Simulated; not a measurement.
**CdInGaS₄: levels along high-symmetry lines**

```xyz
7
Lattice="3.9150 0.0000 0.0000 -1.9575 3.3905 0.0000 0.0000 0.0000 12.7250" Properties=species:S:1:pos:R:3 pbc="T T T"
Cd    0.0000    0.0000    6.8333
In    0.0000    2.2603   10.2309
Ga    0.0000    2.2603    3.6393
S     0.0000    0.0000    4.3520
S     0.0000    2.2603    1.2979
S     1.9575    1.1302   11.7452
S     0.0000    2.2603    7.7750
```

Atom numbers follow the list: Cd1, In2, Ga3, S4, S5, S6, S7.

The geometry is COD entry 1538374, unchecked; take it as a test cell.

Spin–orbit coupling is left out, though it moves levels of the heavy atoms by tenths of an eV or more.

The calculation used DFT, PBE, all-electron LAPW, scalar-relativistic.

Settings: a Γ-centred 6×6×2 k mesh, Fermi–Dirac smearing of 0.01 eV, basis error target 1 meV/atom, no spin polarisation; the mesh is coarse along some axis.

Points in fractions of the reciprocal vectors of this cell: Γ (0, 0, 0), M (0.5, 0, 0), K (0.333, 0.333, 0), A (0, 0, 0.5), L (0.5, 0, 0.5), H (0.333, 0.333, 0.5). The path joins them by straight lines in the order Γ–M–K–Γ–A–L–H–A–L; legs that retrace an earlier one aren't tabulated. Energies are in eV from the Fermi level.

(1) Metal or insulator at this level of theory?

(2) Tabulate bands 57 to 62, counted from the lowest band of the run, along the path.

## Answers

(1) No gap opens: metallic or semimetallic.

(2) 
| k (1/Å) | point | band 57 | band 58 | band 59 | band 60 | band 61 | band 62 |
| --- | --- | --- | --- | --- | --- | --- | --- |
| 0.00 | Γ | -1.78 | -1.22 | -0.14 | 0.07 | 0.07 | 1.13 |
| 0.23 |  | -1.75 | -0.79 | -0.21 | 0.04 | 0.39 | 1.43 |
| 0.46 |  | -1.93 | -1.13 | -0.06 | 0.13 | 0.67 | 1.79 |
| 0.69 |  | -2.40 | -1.43 | -0.18 | 0.09 | 0.30 | 1.32 |
| 0.93 | M | -2.56 | -1.45 | -0.23 | -0.01 | 0.03 | 1.10 |
| 1.06 |  | -2.54 | -1.36 | -0.40 | 0.10 | 0.32 | 1.22 |
| 1.19 |  | -2.50 | -1.25 | -0.70 | 0.29 | 1.00 | 1.50 |
| 1.33 |  | -2.49 | -1.24 | -0.91 | 0.46 | 1.40 | 1.93 |
| 1.46 | K | -2.50 | -1.27 | -0.96 | 0.53 | 1.43 | 2.03 |
| 1.73 |  | -2.38 | -1.18 | -0.80 | 0.49 | 1.49 | 1.75 |
| 2.00 |  | -1.97 | -1.09 | -0.34 | 0.50 | 1.06 | 1.75 |
| 2.26 |  | -1.72 | -0.77 | -0.15 | 0.01 | 0.49 | 1.50 |
| 2.53 | Γ | -1.78 | -1.22 | -0.14 | 0.07 | 0.07 | 1.13 |
| 2.59 |  | -1.78 | -1.17 | -0.12 | 0.07 | 0.07 | 1.10 |
| 2.65 |  | -1.78 | -1.07 | -0.06 | 0.07 | 0.07 | 1.03 |
| 2.72 |  | -1.77 | -0.99 | 0.01 | 0.07 | 0.07 | 0.96 |
| 2.78 | A | -1.77 | -0.96 | 0.04 | 0.07 | 0.07 | 0.92 |
| 3.01 |  | -1.91 | -0.41 | -0.21 | 0.04 | 0.24 | 1.35 |
| 3.24 |  | -1.97 | -1.00 | -0.07 | 0.15 | 0.51 | 1.76 |
| 3.47 |  | -2.37 | -1.51 | -0.19 | 0.17 | 0.42 | 1.37 |
| 3.70 | L | -2.55 | -1.70 | -0.24 | 0.11 | 0.40 | 1.23 |
| 3.84 |  | -2.67 | -1.54 | -0.37 | 0.34 | 0.55 | 1.24 |
| 3.97 |  | -2.67 | -1.30 | -0.63 | 0.58 | 1.12 | 1.33 |
| 4.11 |  | -2.68 | -1.18 | -0.83 | 0.74 | 1.19 | 1.93 |
| 4.24 | H | -2.70 | -1.17 | -0.88 | 0.80 | 1.18 | 1.77 |
| 4.51 |  | -2.40 | -1.10 | -0.76 | 0.66 | 1.30 | 1.79 |
| 4.77 |  | -1.90 | -0.93 | -0.41 | 0.46 | 0.97 | 1.76 |
| 5.04 |  | -1.88 | -0.44 | -0.11 | 0.02 | 0.28 | 1.46 |
| 5.31 | A | -1.77 | -0.96 | 0.04 | 0.07 | 0.07 | 0.92 |

The run behind this (7 atoms in its input) needed 13 min on 4 threads (processor not recorded). The program was a development build.
